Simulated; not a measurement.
## AlN with Ti replacing Al: Gradients around a point defect

Defect: Ti replacing Al, cell charge +1, 32 atoms; a supercell of AlN (wurtzite type, P6_3mc) built from an entry of the Crystallography Open Database (COD), with the ions relaxed around the defect (PBE).

```cif
data_TiAl15N16
_symmetry_space_group_name_H-M 'P3m1'
_symmetry_Int_Tables_number 156
_cell_length_a 6.2260
_cell_length_b 6.2260
_cell_length_c 9.9620
_cell_angle_alpha 90.000
_cell_angle_beta 90.000
_cell_angle_gamma 120.000
loop_
_atom_site_label
_atom_site_type_symbol
_atom_site_symmetry_multiplicity
_atom_site_Wyckoff_symbol
_atom_site_fract_x
_atom_site_fract_y
_atom_site_fract_z
Ti Ti 1 a 0.0000 0.0000 0.9960
Al2 Al 1 a 0.0000 0.0000 0.5003
Al3 Al 3 d 0.9964 0.4982 0.0016
Al4 Al 3 d 0.9990 0.4995 0.4994
Al9 Al 3 d 0.1686 0.8314 0.2520
Al10 Al 3 d 0.1678 0.8322 0.7450
Al15 Al 1 c 0.6667 0.3333 0.2514
Al16 Al 1 c 0.6667 0.3333 0.7485
N17 N 1 a 0.0000 0.0000 0.1893
N18 N 1 a 0.0000 0.0000 0.6931
N19 N 3 d 0.0000 0.5000 0.1907
N20 N 3 d 0.9994 0.4997 0.6906
N25 N 3 d 0.1664 0.8336 0.4414
N26 N 3 d 0.1695 0.8305 0.9393
N31 N 1 c 0.6667 0.3333 0.4409
N32 N 1 c 0.6667 0.3333 0.9405
```

One atom of each set is listed.

All values are calculated (DFT, PBE, plane waves and PAW, scalar-relativistic, 420 eV cutoff, Γ-centred 4×4×2 k-points, Fermi–Dirac smearing 0.01 eV, cell charge +1), not measured.

Conventions: |V_zz| ≥ |V_yy| ≥ |V_xx|, η = (V_xx − V_yy)/V_zz, C_Q = eQV_zz/h.

Moments used: Q(47Ti) = 302.0 mb; Q(14N) = 20.44 mb; Q(27Al) = 146.6 mb.

The last gradient column comes from a run on the pure host: its own cell of 4 atoms at the same lattice, PBE, 12×12×7 k-points, ions relaxed with PBE. Small differences can come from the two k-meshes. Its pressure is 4 GPa.

(1) List the sites by distance from the defect with their parameters.

## Answers

(1) The run is not spin-polarised.

| site | atoms alike | distance (Å) | to the next image (Å) | V_zz (10²¹ V/m²) | η | C_Q (MHz) | V_zz (η) in the pure host |
| --- | --- | --- | --- | --- | --- | --- | --- |
| Ti | 1 | 0.00 | 6.23 | 1.66 | 0.00 | 12.1 | Al 0.48 (0.00) |
| N26 | 3 | 1.91 | 4.77 | -1.03 | 0.24 | -0.507 | -0.017 (0.00) |
| N17 | 1 | 1.93 | 6.52 | -0.90 | 0.00 | -0.447 | -0.017 (0.00) |
| N18 | 1 | 3.02 | 6.92 | 0.43 | 0.00 | 0.214 | -0.017 (0.00) |
| Al10 | 3 | 3.09 | 5.36 | 2.06 | 0.13 | 7.29 | 0.48 (0.00) |
| Al3 | 3 | 3.11 | 3.11 | 0.79 | 0.80 | 2.80 | 0.48 (0.00) |
| Al9 | 3 | 3.13 | 5.38 | 1.06 | 0.08 | 3.77 | 0.48 (0.00) |
| N31 | 1 | 5.71 | 5.71 | 0.064 | 0.00 | 0.032 | -0.017 (0.00) |
| Al4 | 3 | 5.84 | 5.84 | 0.62 | 0.30 | 2.21 | 0.48 (0.00) |

The nearest sites are listed, then the nearest (where missing) and the farthest of each element, and those where the tensor moves most: 9 of 16 sites, with |V_zz| up to 0.90 on the others.

Against the pure host, among the host's own atoms, the gradient tensor moves most on Al10 at 3.09 Å, by 1.57 along its most changed direction (V_zz from 0.48 to 2.06); on Al4, the farthest listed (5.84 Å), it moves by 0.18. On Al3 and Al9 the largest value lies along another axis than in the host, so the two V_zz can't be compared directly.

The impurity has 4 N at 1.91–1.93 Å; also 1 N at 3.02 Å.

The defect repeats with the cell of 32 atoms, so it feels its images. Al3, N31 and Al4 lie about as near to a second image as to the first, so V_zz and η there (zeros too) aren't those beside a lone defect. The relaxation keeps the site symmetry 3m of the start, so the impurity can move only along its axis; a start off the site could end lower. A uniform background compensates the cell's charge. The cell keeps the host's lattice, and with the defect in it the PBE pressure is 8 GPa (in a charged cell this depends on the convention for the mean potential).

Cost: of two timed runs behind this (inputs of 4 to 32 atoms), the shorter took 25 s of wall time and the longer 77 s, on one thread of Arm Neoverse N1 or Intel Xeon Platinum 8488C (Sapphire Rapids). Launch command: `dft run input.yaml --threads 1 --pin off --max-ram 3072MiB --backend cpu --events-out ev --progress --plain --runs-dir out`. The machines were shared, and the program was a development build.
